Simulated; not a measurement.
Runs of the program on LiO. It takes space group P4/mmm (No. 123, tetragonal). Conventional cell: a = 2.672 Å, b = 2.672 Å, c = 2.132 Å, α = 90.00°, β = 90.00°, γ = 90.00°. Around O (site symmetry 4/mmm) lie 2 O at 2.13 Å and 8 Li at 2.17 Å. Around Li (site symmetry 4/mmm) lie 2 Li at 2.13 Å and 8 O at 2.17 Å. The cell comes from a database or a generator and needn't be the stable form of this composition.

```tsv
screening (1/Å)	gap on the mesh (eV)	pressure (GPa)
0.2	-	-6.0
0.15	-	-6.1
0.1	-	-6.2
0.4	none	(b)
0.3	none	-5.8
0.6	none	(a)
```

Alike in all rows: task single point; level HSE06 form with a typed share of exact exchange; potentials or basis built-in PAW; no spin polarisation; cell as given; k mesh 5 × 5 × 6; cutoff (eV) 420; smearing fermi-dirac 0.05 eV; the mesh is coarse, so values aren't converged.

**Question.** Fill in the values left out.

**Answer.** (a) -4.8; (b) -5.5.

Caveats: all runs use coarse meshes; the PAW data sets come from PBE, with cores solved anew for the run's functional, which leaves a small shift of forces and pressure; the thresholds are loose for stress; an odd number of electrons without spin polarisation forces a metal (some runs); a magnetic or distorted state may lie lower (some runs).

A gap of «none» marks a metal or a gap under the smearing width.

Timing: 6 timed runs behind this (inputs of 2 atoms) took 4.5 to 4.8 s of wall time each (median 4.6 s), on 2 threads of Intel Xeon 6975P-C (Granite Rapids). Launch command: `dft run input.yaml --threads 2 --pin off --max-ram 5632MiB --backend cpu --events-out ev --progress --plain --runs-dir out`. The hosts were shared with other jobs. The program was a development build.
